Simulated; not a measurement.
Crystal: Ti3Sn.

```
CELL_PARAMETERS angstrom
0.00000 3.30520 3.30520
3.30520 0.00000 3.30520
3.30520 3.30520 0.00000
ATOMIC_POSITIONS crystal
Sn 0.50000 0.50000 0.50000
Ti 0.00000 0.00000 0.00000
Ti 0.25000 0.25000 0.25000
Ti 0.75000 0.75000 0.75000
```

Measurements of this composition are mostly on another form, of space group No. 194.

Base run:

- Program: an electronic-structure code
- Functional: PBEsol
- Potentials or basis: all-electron LAPW, scalar-relativistic
- Cutoff: 214 eV (chosen from the basis error)
- Basis error allowed: 0.002 eV/atom
- k mesh: 7 × 7 × 7
- Occupations: fermi-dirac, width 0.05 eV
- Spin: no spin polarisation

Its results: pressure -5.2 GPa.

The run is repeated on the same cell with these changes: functional from PBEsol to LDA. What comes out?

Pressure -9.0 GPa.

LDA binds more tightly than PBEsol, so the same cell stands under less pressure.

Wall times with 4 atoms in the input: LDA band structure, 13 s; PBEsol band structure, 13 s. They ran on 2 threads of Arm Neoverse V2. This isn't a like-for-like benchmark. The hosts were shared, so the times are rough. The program was a development build.
